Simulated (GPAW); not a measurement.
Crystal: Te.

```xyz
3
Lattice="4.4540 0.0000 0.0000 -2.2270 3.8573 0.0000 0.0000 0.0000 5.9240" Properties=species:S:1:pos:R:3 pbc="T T T"
Te    1.6279    2.8197    0.0000
Te   -0.5991    1.0376    3.9493
Te    1.1981    0.0000    1.9747
```

```yaml
Program: GPAW 26.7.0
Task: relaxation of cell and atoms
Functional: PBEsol
Potentials_or_basis: PAW data sets generated in the run's folder for this functional
Cutoff: 600 eV
Basis: pw
k_mesh: 5 × 5 × 4
Occupations: fermi-dirac, width 0.05 eV
Spin: no spin polarisation
```

At the start: pressure -1.3 GPa; volume 33.93 Å³/atom.

Task: Where does the relaxation end?

Result: Over 11 steps the energy falls by 10.3 meV/atom and the volume is 31.96 Å³/atom (-5.8 %); space group P3_121 (No. 152, to 0.05 Å).

Step by step:
| step | energy change (eV) | largest force (eV/Å) | pressure (GPa) | volume (Å³) |
| --- | --- | --- | --- | --- |
| 1 | 0.0000 | 0.0463 | -1.30 | 101.78 |
| 2 | -0.0031 | 0.0625 | -1.14 | 101.38 |
| 3 | -0.0154 | 0.1761 | 0.23 | 98.22 |
| 4 | -0.0170 | 0.1656 | 0.24 | 98.03 |
| 5 | -0.0283 | 0.0009 | 0.15 | 96.12 |
| 6 | -0.0287 | 0.0200 | 0.00 | 96.22 |
| 7 | -0.0289 | 0.0295 | -0.05 | 96.22 |
| 8 | -0.0294 | 0.0412 | -0.13 | 96.19 |
| 9 | -0.0302 | 0.0421 | -0.18 | 96.09 |
| 10 | -0.0307 | 0.0259 | -0.13 | 95.96 |
| 11 | -0.0310 | 0.0063 | -0.04 | 95.89 |

Final structure:
```xyz
3
Lattice="4.3127 0.0000 0.0000 -2.1564 3.7349 0.0000 0.0000 0.0000 5.9533" Properties=species:S:1:pos:R:3 pbc="T T T"
Te    1.5500    2.6846    0.0000
Te   -0.6064    1.0503    3.9689
Te    1.2128    0.0000    1.9844
```

Caveat: the real-space grid changes only in steps as the cell moves.

Time and hardware: the PBEsol cell relaxation behind this (3 atoms in its input) took 5.2 min on one thread of Arm Neoverse V1. The host was shared with other jobs.
